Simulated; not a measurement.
The system is Mg3Si.

```xyz
4
Lattice="3.1273 0.0000 0.0000 0.0000 4.9352 0.0000 0.0000 0.0000 5.1963" Properties=species:S:1:pos:R:3 pbc="T T T"
Si    1.5636    0.0000    0.8541
Mg    1.5636    2.4676    4.3721
Mg    0.0000    2.4676    1.6965
Mg    0.0000    0.0000    3.4700
```

The cell comes from a database or a generator and needn't be the stable form of this composition.

Below is the output of the program for this cell. Logs are shortened: lines on timing, memory, paths and dates and some standing lists are left out, and cuts for length are marked.

```text
Warning: RAYON_NUM_THREADS=2 ignored (pool sized by the plan → 2); use --threads N
Engine: dft, aarch64-unknown-linux-gnu
Pseudopotentials: kind: paw
Pseudopotential: Si, paw, valence charge 4, recommended cutoff 420 eV (normal), Si.paw
Pseudopotential: Mg, paw, valence charge 10, recommended cutoff 420 eV (normal), Mg.paw
Functional definition: PBEsol
  exchange = pbesol_x
  correlation = pbesol_c
Crystal: 4 atoms, lattice volume = 80.198 Å³
Basis set: ecut = 420 eV, 1571 PW (Γ), exchange–correlation on 48×72×72 points (8 copies of the dense FFT grid, shifted against one another)
Bands: 21, of which v1, the nominal top of the filled ones, is band 17 counted from 1 (16 counted from 0)
Symmetry: 4 space group operations
Space group: Pmm2 (ITA 25), of the structure as read, at distance tolerance 4.3e-5 Å
k-points: 60 of 270 (time reversal used)
Non-local potential: Si, projectors of the file, l = 0: 2, l = 1: 2, l = 2: 2
Non-local potential: Mg, projectors of the file, l = 0: 3, l = 1: 2, l = 2: 1
PAW form: soft (Blöchl's): semilocal exchange-correlation on the pseudo side does not see the compensation charge
PAW frozen core: Si, regenerated for the run's functional, and the local potential with it (the file was generated under x = pbe(κ = 0.804, μ = 0.2195149727645171), c = pbe(β = 0.06672455060314922))
PAW frozen core: Mg, regenerated for the run's functional, and the local potential with it (the file was generated under x = pbe(κ = 0.804, μ = 0.2195149727645171), c = pbe(β = 0.06672455060314922))
PAW one-centre angular grid: Si, 110 points (default); XC on 64 Gauss nodes
PAW one-centre angular grid: Mg, 110 points (default); XC on 64 Gauss nodes
Initial density: superposition of atomic densities (neutral atoms: chi_scale 0, normalization atom), corrected by the library's trained network
Initial wavefunctions: pseudopotential atomic-orbital guess
Functional: x = pbesol(κ = 0.804, μ = 0.12345679012345678), c = pbesol(β = 0.046)
SCF iter   1: F=—  HF=-6357.312066 eV  |F-HF|=—  |Δ(HF+E_count)|=         —  Δρ=2.04e-3  dr2=3.77e-3  ethr=1.77e-3  ⟨swp⟩=5.8  Hψ=5906  notcnv=0
preconditioner: auto → Kerker (q_TF=auto, 2.365 Å⁻¹)  [metal: Δε(μ)=0.009 eV  Ē_g=5.984 eV  σ=0.050 eV  W_gap=0.04  n_scr=14 (ndim 8)  ℏωp=13.1 eV  f_vac=0.000  D(μ)=2.12/eV (n_scr^D=10)]
SCF iter   2: F=—  HF=-6357.309647 eV  |F-HF|=—  |Δ(HF+E_count)|=   2.42e-3  Δρ=9.62e-4  dr2=1.09e-3  ethr=1.11e-5  ⟨swp⟩=2.6  Hψ=2751  notcnv=0
SCF iter   3: F=—  HF=-6357.309341 eV  |F-HF|=—  |Δ(HF+E_count)|=   3.06e-4  Δρ=2.59e-4  dr2=1.33e-4  ethr=3.21e-6  ⟨swp⟩=2.0  Hψ=2136  notcnv=0
[... 91 lines left out ...]
  E_nonlocal   = 314.580155
  E_hartree    = 1761.238481
  E_xc         = -140.846220
  E_vxc        = -158.570927  (∫ρ·V_xc dr)
  E_paw        = -1341.248367  (= ΣΔE_a)
  E_vpaw       = -80.640195  (= ΣTr[D̂ρ^β])
  E_aug_tail   = 0.000003  (compensation charges beyond the density's cutoff)
  E_ewald      = -2349.610893
  E_core_change = 0.208147  (= ΣΔE_core)
  E_smearing   = -0.007989  (= −TS)
  E_closure    = 0.000000  (closes the sum)
  Σ components = -6357.348350   (vs F -6357.348350, Δ=0.00e0)
--- Forces (eV/Å), atoms counted from 1 ---
  atom   1  Si     0.00000000    -0.00000000     0.00034133
  atom   2  Mg    -0.00000000     0.00000000    -0.00307366
  atom   3  Mg     0.00000000    -0.00000000     0.00335270
  atom   4  Mg    -0.00000000     0.00000000    -0.00061980
  max |Σ_I F_I| component: 5.70e-7 eV/Å
--- Stress (GPa, compression-positive) ---
        2.002334       0.000000       0.000000
        0.000000       1.977850      -0.000000
        0.000000      -0.000000       2.010407
  P = ⅓ Tr σ = 1.9969 GPa (19.969 kbar)
--- Band table (eV; the first three rows and the last of 60) ---
  k-point 0: bands = ["-68.1871", "-68.1844", "-67.9290", "-35.1437", "-35.1326", "-35.1212", "-35.1191", "-35.1122", "-35.1091", "-34.8727", "-34.8714", "-34.8468", "-2.4958", "2.9741", "3.5730", "4.0079", "5.3535", "8.9298", "9.7222", "9.9844", "10.3918"]
  k-point 1: bands = ["-68.1871", "-68.1844", "-67.9290", "-35.1435", "-35.1318", "-35.1211", "-35.1192", "-35.1121", "-35.1091", "-34.8727", "-34.8723", "-34.8469", "-2.3692", "1.7676", "4.1441", "4.4980", "6.1198", "7.7136", "8.4843", "11.6478", "12.0782"]
  k-point 2: bands = ["-68.1871", "-68.1844", "-67.9290", "-35.1433", "-35.1307", "-35.1209", "-35.1195", "-35.1120", "-35.1092", "-34.8737", "-34.8727", "-34.8469", "-2.1128", "0.7826", "4.4417", "5.1821", "6.5093", "6.6739", "9.0687", "11.7275", "13.1827"]
  k-point 59: bands = ["-68.1826", "-68.1813", "-67.9252", "-35.1599", "-35.1584", "-35.1377", "-35.1283", "-35.1177", "-35.1113", "-34.8940", "-34.8689", "-34.8683", "1.4265", "3.9606", "4.6261", "5.0294", "5.9352", "7.2112", "7.6703", "8.1591", "11.8307"]
--- Relaxed structure (7 steps of the walk, 7 accepted, 1 SCFs on fresh bases) ---
  F+E_penalty+E_count = -6357.34835013 eV   max|allowed force component| = 3.353e-3 eV/Å   (the final SCF, on the basis selected at the relaxed cell)
  cell:  # Å, volume = 74.9924 Å³
    - [2.8967350717555282, 0.0, 0.0]
    - [0.0, 4.916450889186349, 0.0]
    - [0.0, 0.0, 5.265706503756522]
  atoms:
    - { symbol: Si, position: [0.49999999999999994, 0.0, 0.16114122988749643] }
    - { symbol: Mg, position: [0.49999999999999994, 0.5, 0.8455445942087543] }
    - { symbol: Mg, position: [0.0, 0.5, 0.33176636565179635] }
    - { symbol: Mg, position: [0.0, 0.0, 0.6615478102519528] }
```

Problem. Write the input and the command behind it.

Solution. Relaxation of cell and atoms with PBEsol, no spin polarisation. The files as run (others can give the same):

input.yaml
```yaml
crystal:
  lattice:
    - [3.127251, 0.0, 0.0]
    - [0.0, 4.935192, 0.0]
    - [0.0, 0.0, 5.196337]
  atoms:
    - { symbol: Si, position: [0.5, 0.0, 0.164367] }
    - { symbol: Mg, position: [0.5, 0.5, 0.841382] }
    - { symbol: Mg, position: [0.0, 0.5, 0.326476] }
    - { symbol: Mg, position: [0.0, 0.0, 0.667775] }
hamiltonian:
  xc: pbesol
  pseudopotentials: { kind: paw }
kpoints:
  mp_grid: { grid: [9, 6, 5] }
scf:
  occupations: { method: fermi_dirac, width: 0.05 }
output:
  forces: true
  stress: true
  eigenvalues: true
relax:
  f_tol: 0.01
  max_steps: 40
  cell: { stress_tol: 0.05, p_target: 2.0 }
```

Potentials or basis: built-in PAW.
Command:
```bash
$ dft run input.yaml --threads 2 --pin off --max-ram 5632MiB --backend cpu --events-out ev --progress --plain --runs-dir out
```

Caveat: the plane-wave basis is chosen anew once the cell has moved, so the energies of steps on either side of that aren't comparable; the PAW data sets come from PBE, with cores solved anew for the run's functional, which leaves a small shift of forces and pressure.

Timing: the PBEsol cell relaxation behind this (4 atoms in its input) needed 42 s of wall time on 2 threads of Arm Neoverse V1, with a peak memory of 0.38 GiB. The host was shared, so the time is rough. The program was a development build.
